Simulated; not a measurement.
# Re2C (P6_3/mmc): band structure with PBEsol

Aim: the band structure of Re2C with PBEsol.

All numbers are computed with an electronic-structure code; they aren't measurements. Logs are shortened: lines on timing, memory, paths and dates and some standing lists are left out, and cuts for length are marked.

## 1. The crystal as given

The structure is hexagonal, space group P6_3/mmc (No. 194). The conventional cell has a = 2.856 Å, b = 2.856 Å, c = 9.863 Å, α = 90.00°, β = 90.00°, γ = 120.00°. Re (site symmetry 3m) has 3 C at 2.16 Å as nearest neighbours. C (site symmetry -6m2) has 6 Re at 2.16 Å as nearest neighbours.

The cell is a database's computed one.

## 2. Band structure, PBEsol

input.yaml reads:

```yaml
crystal:
  lattice:
    - [2.8557741595, 0.0, 0.0]
    - [-1.4278870797, 2.4731729696, 0.0]
    - [0.0, 0.0, 9.86285972]
  atoms:
    - { symbol: Re, position: [0.3333333333, 0.6666666667, 0.89165019] }
    - { symbol: Re, position: [0.6666666667, 0.3333333333, 0.39165019] }
    - { symbol: Re, position: [0.6666666667, 0.3333333333, 0.10834981] }
    - { symbol: Re, position: [0.3333333333, 0.6666666667, 0.60834981] }
    - { symbol: C, position: [0.6666666667, 0.3333333333, 0.75] }
    - { symbol: C, position: [0.3333333333, 0.6666666667, 0.25] }
hamiltonian:
  xc: pbesol
  pseudopotentials: { kind: paw }
kpoints:
  mp_grid: { grid: [11, 11, 3] }
  band_path:
    path:
      - [[0.0, 0.0, 0.0], [0.5, 0.0, 0.0], [0.3333333333, 0.3333333333, 0.0], [0.0, 0.0, 0.0], [0.0, 0.0, 0.5], [0.5, 0.0, 0.5], [0.3333333333, 0.3333333333, 0.5], [0.0, 0.0, 0.5]]
      - [[0.5, 0.0, 0.5], [0.5, 0.0, 0.0]]
      - [[0.3333333333, 0.3333333333, 0.0], [0.3333333333, 0.3333333333, 0.5]]
    npoints: 14
scf:
  occupations: { method: fermi_dirac, width: 0.05 }
  n_extra_bands: 15
output:
  forces: true
  stress: true
  eigenvalues: true
  fatbands: true
```

Potentials or basis: built-in PAW.

The run is started by

```sh
$ dft run input.yaml --threads 2 --pin off --max-ram 5632MiB --backend cpu --events-out ev --progress --plain --runs-dir out
```

What it wrote:

```text
Warning: RAYON_NUM_THREADS=2 ignored (pool sized by the plan → 2); use --threads N
scf.n_extra_bands = 15 over 34 filled bands (N_el = 68.0): the run solves 49 bands
Engine: dft, x86_64-unknown-linux-gnu
Pseudopotentials: kind: paw
Pseudopotential: Re, paw, valence charge 15, recommended cutoff 420 eV (normal), Re.paw
Pseudopotential: C, paw, valence charge 4, recommended cutoff 420 eV (normal), C.paw
Functional definition: PBEsol
  exchange = pbesol_x
  correlation = pbesol_c
Crystal: 6 atoms, lattice volume = 69.660 Å³
Basis set: ecut = 420 eV, 1365 PW (Γ), exchange–correlation on 40×40×144 points (8 copies of the dense FFT grid, shifted against one another)
Bands: 49, of which v1, the nominal top of the filled ones, is band 34 counted from 1 (33 counted from 0)
Symmetry: 24 space group operations
Space group: P63/mmc (ITA 194), of the structure as read, at distance tolerance 4.1e-5 Å
k-points: 32 of 363
Non-local potential: Re, projectors of the file, l = 0: 3, l = 1: 2, l = 2: 2, l = 3: 1
Non-local potential: C, projectors of the file, l = 0: 2, l = 1: 2, l = 2: 1
PAW form: soft (Blöchl's): semilocal exchange-correlation on the pseudo side does not see the compensation charge
PAW frozen core: Re, regenerated for the run's functional, and the local potential with it (the file was generated under x = pbe(κ = 0.804, μ = 0.2195149727645171), c = pbe(β = 0.06672455060314922))
PAW frozen core: C, regenerated for the run's functional, and the local potential with it (the file was generated under x = pbe(κ = 0.804, μ = 0.2195149727645171), c = pbe(β = 0.06672455060314922))
PAW one-centre angular grid: Re, 590 points (default); XC on 64 Gauss nodes
PAW one-centre angular grid: C, 110 points (default); XC on 64 Gauss nodes
Initial density: superposition of atomic densities (neutral atoms: chi_scale 0, normalization atom), corrected by the library's trained network
Initial wavefunctions: pseudopotential atomic-orbital guess
Functional: x = pbesol(κ = 0.804, μ = 0.12345679012345678), c = pbesol(β = 0.046)
SCF iter   1: F=—  HF=-43443.074363 eV  |F-HF|=—  |Δ(HF+E_count)|=         —  Δρ=1.65e-2  dr2=2.35e-1  ethr=1.77e-3  ⟨swp⟩=6.0  Hψ=5759  notcnv=0  defer=38
preconditioner: auto → Resta (q_TF=auto, 2.717 Å⁻¹)  ε∞=8.2  [insulator: Δε(μ)=0.136 eV  Ē_g=9.970 eV  σ=0.050 eV  W_gap=0.55  n_scr=26 (ndim 8)  ℏωp=26.7 eV  f_vac=0.000  D(μ)=1.59/eV (n_scr^D=6)  ε∞_Penn≈8.2]
SCF iter   2: F=—  HF=-43443.044665 eV  |F-HF|=—  |Δ(HF+E_count)|=   2.97e-2  Δρ=9.05e-3  dr2=7.15e-2  ethr=3.46e-4  ⟨swp⟩=1.7  Hψ=1939  notcnv=0  defer=162
SCF iter   3: F=—  HF=-43443.031632 eV  |F-HF|=—  |Δ(HF+E_count)|=   1.30e-2  Δρ=7.35e-4  dr2=2.38e-4  ethr=1.05e-4  ⟨swp⟩=2.0  Hψ=2246  notcnv=0  defer=178
SCF iter   4: F=—  HF=-43443.031605 eV  |F-HF|=—  |Δ(HF+E_count)|=   2.73e-5  Δρ=9.07e-5  dr2=3.51e-6  ethr=3.50e-7  ⟨swp⟩=2.1  Hψ=1884  notcnv=0  defer=178
SCF iter   5: F=—  HF=-43443.031593 eV  |F-HF|=—  |Δ(HF+E_count)|=   1.14e-5  Δρ=1.69e-5  dr2=1.02e-7  ethr=5.16e-9  ⟨swp⟩=2.1  Hψ=2210  notcnv=0  defer=178
SCF iter   6: F=-43443.031593 eV  HF=-43443.031593 eV  |F-HF|=7.86e-10  |Δ(HF+E_count)|=   1.54e-8  Δρ=2.14e-6  dr2=2.51e-9  ethr=1.47e-10  ⟨swp⟩=9.3  Hψ=5913  notcnv=0
SCF 1 converged in 6 iterations: F = -43443.031593 eV  dr2 = 2.51e-9
NSCF: frozen V_eff on 129 k-points
SCF converged after 6 iterations
Free energy (F): -43443.031593 eV
Harris-Foulkes:  -43443.031593 eV  (|F-HF|=7.86e-10)
Internal energy: -43443.017997 eV  (E = F + TS)
E sigma→0 (E₀):  -43443.024795 eV
Entropy (-TS):   -0.013596 eV (-2.266 meV/atom)
Fermi energy:    22.827835 eV
--- Per-component energies (eV) ---
  E_band       = -286.571176
  E_kinetic    = 2343.982024
  E_local      = -3293.446411  (includes V_loc(G=0)·N_el)
  E_nonlocal   = 252.296757
  E_hartree    = 1170.471124
  E_xc         = -1702.756367
  E_vxc        = -1337.898598  (∫ρ·V_xc dr)
  E_paw        = -34312.088628  (= ΣΔE_a)
  E_vpaw       = -592.448278  (= ΣTr[D̂ρ^β])
  E_aug_tail   = -0.000280  (compensation charges beyond the density's cutoff)
  E_ewald      = -7902.451464
  E_core_change = 0.975247  (= ΣΔE_core)
  E_smearing   = -0.013596  (= −TS)
  E_closure    = -0.000000  (closes the sum)
  Σ components = -43443.031593   (vs F -43443.031593, Δ=0.00e0)
--- Forces (eV/Å), atoms counted from 1 ---
  atom   1  Re    -0.00000000    -0.00000000    -0.05755643
  atom   2  Re     0.00000000     0.00000000    -0.05755643
  atom   3  Re     0.00000000     0.00000000     0.05755643
  atom   4  Re    -0.00000000    -0.00000000     0.05755643
  atom   5  C      0.00000000    -0.00000000     0.00000000
  atom   6  C      0.00000000     0.00000000     0.00000000
  max |Σ_I F_I| component: 6.94e-17 eV/Å
--- Stress (GPa, compression-positive) ---
       -7.836460      -0.000000       0.000000
       -0.000000      -7.836460       0.000000
        0.000000       0.000000      -7.345945
  P = ⅓ Tr σ = -7.6730 GPa (-76.730 kbar)
--- Band table (eV; the first three rows and the last of 32) ---
  k-point 0: bands = ["-57.6043", "-57.5871", "-57.5306", "-57.5131", "-20.0470", "-19.7314", "-19.3980", "-19.1940", "-19.1940", "-19.1647", "-19.1647", "-19.0759", "-19.0759", "-19.0573", "-19.0460", "-19.0460", "8.3355", "9.0282", "13.1407", "14.4198", "16.8156", "17.3644", "18.5495", "18.5495", "19.2349", "19.2349", "19.9205", "20.4651", "20.4651", "20.7843", "20.7843", "20.9015", "20.9015", "20.9414", "23.1101", "23.1409", "23.1409", "23.3073", "23.3073", "24.2627", "25.3396", "25.3396", "26.9211", "26.9211", "28.1460", "28.1460", "29.6555", "31.4997", "32.6801"]
  k-point 1: bands = ["-57.6007", "-57.5922", "-57.5253", "-57.5168", "-19.9917", "-19.8479", "-19.2754", "-19.1879", "-19.1879", "-19.1736", "-19.1736", "-19.1189", "-19.0668", "-19.0668", "-19.0523", "-19.0523", "8.4853", "8.8272", "13.4693", "14.1002", "16.9585", "17.2435", "18.6710", "18.6710", "18.9905", "18.9905", "20.1188", "20.5710", "20.5710", "20.6398", "20.7835", "20.7835", "21.2361", "21.2361", "22.1728", "22.1728", "23.4434", "24.0121", "24.2216", "24.2216", "25.0154", "25.0154", "27.2400", "27.2400", "27.8492", "27.8492", "30.0725", "30.9404", "33.3279"]
  k-point 2: bands = ["-57.5991", "-57.5819", "-57.5280", "-57.5106", "-20.0290", "-19.7174", "-19.4267", "-19.2403", "-19.2229", "-19.2108", "-19.1811", "-19.1304", "-19.0969", "-19.0854", "-19.0551", "-19.0395", "8.5270", "9.1523", "13.4486", "14.6766", "16.9627", "17.1601", "18.4393", "18.6587", "18.8886", "19.2819", "19.7859", "19.8350", "20.6157", "20.6689", "20.7142", "20.7315", "20.9051", "21.1195", "21.9604", "23.1281", "23.2025", "23.3933", "24.3079", "24.5108", "25.3813", "26.0741", "26.8432", "27.2122", "27.9776", "28.2465", "30.1633", "32.2441", "33.0139"]
  k-point 31: bands = ["-57.5155", "-57.5120", "-57.4974", "-57.4939", "-19.8246", "-19.8184", "-19.7645", "-19.7434", "-19.6653", "-19.6359", "-19.4662", "-19.4368", "-19.3777", "-19.3662", "-19.1961", "-19.1697", "11.1559", "11.1872", "15.2541", "15.4309", "16.3766", "16.3939", "16.8639", "16.9697", "18.4653", "18.5254", "18.9299", "18.9671", "20.1059", "20.2784", "21.0922", "21.4200", "21.9949", "22.8778", "24.4899", "24.6814", "25.4265", "25.5754", "25.9669", "26.2581", "26.5244", "28.1520", "28.5610", "28.6976", "30.7199", "31.0362", "32.5579", "32.9881", "33.3558"]
```

bands.tsv:

```text
# k_distance	band_0	band_1	band_2	band_3	band_4	band_5	band_6	band_7	band_8	band_9	band_10	band_11	band_12	band_13	band_14	band_15	band_16	band_17	band_18	band_19	band_20	band_21	band_22	band_23	band_24	band_25	band_26	band_27	band_28	band_29	band_30	band_31	band_32	band_33	band_34	band_35	band_36	band_37	band_38	band_39	band_40	band_41	band_42	band_43	band_44	band_45	band_46	band_47	band_48
[... 149 lines left out ...]
7.896456	-80.340388	-80.340388	-80.323586	-80.323586	-42.625710	-42.625710	-42.558054	-42.558054	-42.528172	-42.528172	-42.287899	-42.287899	-42.203859	-42.203859	-42.013870	-42.013870	-11.615881	-11.615881	-7.437723	-7.437723	-6.545610	-6.545610	-5.787149	-5.787149	-4.351612	-4.351612	-3.988825	-3.988825	-2.469611	-2.469611	-1.644346	-1.644346	-0.403779	-0.403779	1.631468	1.631468	2.548704	2.548704	3.255532	3.255532	4.562556	4.562556	6.015701	6.015701	7.864950	7.864950	10.506119	10.506119	10.622872
```

It took 8.6 s on 2 threads of Intel Xeon Platinum 8375C at 2.90GHz (Ice Lake), shared host; peak memory 0.52 GiB.

What came out:

| Item | Value |
| --- | --- |
| Free energy | -43443.0316 eV |
| Pressure | -7.7 GPa |
| Largest force | 0.058 eV/Å |
| Band gap on the k mesh | none (metal or under the smearing width) |

Forces on the atoms (eV/Å):
```
Re   0.000  0.000 -0.058
Re   0.000  0.000 -0.058
Re   0.000  0.000  0.058
Re   0.000  0.000  0.058
C    0.000  0.000  0.000
C    0.000  0.000  0.000
```

Levels at the corners of the path, in eV from the Fermi level:
```
point  band 32  band 33  band 34  band 35  band 36  band 37
    Γ    -1.93    -1.93    -1.89     0.28     0.31     0.31
    M    -1.06    -0.22     1.74     1.97     2.68     2.96
    K    -1.33    -0.92     1.20     1.58     1.58     2.14
    Γ    -1.93    -1.93    -1.89     0.28     0.31     0.31
    A    -2.15    -1.15    -1.15    -1.15    -1.15     0.91
    L    -0.74    -0.21    -0.21     2.55     2.55     3.08
    H    -1.64    -0.40    -0.40     1.63     1.63     2.55
    A    -2.15    -1.15    -1.15    -1.15    -1.15     0.91
    L    -0.74    -0.21    -0.21     2.55     2.55     3.08
    M    -1.06    -0.22     1.74     1.97     2.68     2.96
    K    -1.33    -0.92     1.20     1.58     1.58     2.14
    H    -1.64    -0.40    -0.40     1.63     1.63     2.55
```

Caveat: spin-orbit coupling is left out, which moves the levels of the heavy elements; the PAW data sets come from PBE, with cores solved anew for the run's functional, which leaves a small shift of forces and pressure.

## 3. For comparison

An earlier run on the cell as given: functional PBEsol; potentials or basis built-in PAW; cutoff 420 eV (not typed: the program's choice for these potentials); k mesh 11 × 11 × 3; occupations fermi-dirac, width 0.05 eV; no spin polarisation.

* Pressure: -7.7 GPa
* Largest force: 0.058 eV/Å
* Band gap on the k mesh: none (metal or under the smearing width)
